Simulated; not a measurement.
The system is BaO2.

```
CELL_PARAMETERS angstrom
-1.90080 1.90080 3.38930
1.90080 -1.90080 3.38930
1.90080 1.90080 -3.38930
ATOMIC_POSITIONS crystal
Ba 0.00000 0.00000 0.00000
O 0.60930 0.60930 0.00000
O 0.39070 0.39070 0.00000
```

Base run:

| Quantity | Value |
| --- | --- |
| Program | unnamed code |
| Functional | PBE |
| Potentials or basis | built-in PAW |
| Cutoff | 420 eV (not typed: the program's choice for these potentials) |
| k mesh | 7 × 7 × 7 |
| Occupations | fermi-dirac, width 0.05 eV |
| Spin | spin-orbit coupling, no magnetisation |

Its results: band gap on the k mesh 2.34 eV, indirect (least direct gap 2.34 eV); pressure 2.9 GPa; largest force 0.077 eV/Å.

**Question.** The run is repeated on the same cell with these changes: functional from PBE to PBEsol. What comes out?

**Answer.** Band gap on the k mesh 2.18 eV, indirect (least direct gap 2.18 eV); pressure -1.8 GPa; largest force 0.261 eV/Å.

PBEsol binds more tightly than PBE, so the same cell stands under less pressure.

Caveats: the k mesh misses the band edges, so the gap on the mesh is wider than the one along the path; the PAW data sets come from PBE, with cores solved anew for the run's functional, which leaves a small shift of forces and pressure (some runs).

Wall time of the runs with 3 atoms in the input: PBE band structure with spin-orbit coupling, 34 s; PBEsol band structure with spin-orbit coupling, 35 s. They ran on one thread of Intel Xeon at 2.3 GHz. The times give a sense of scale, and aren't a controlled comparison. The hosts were shared, so the times are rough. The program was a development build.
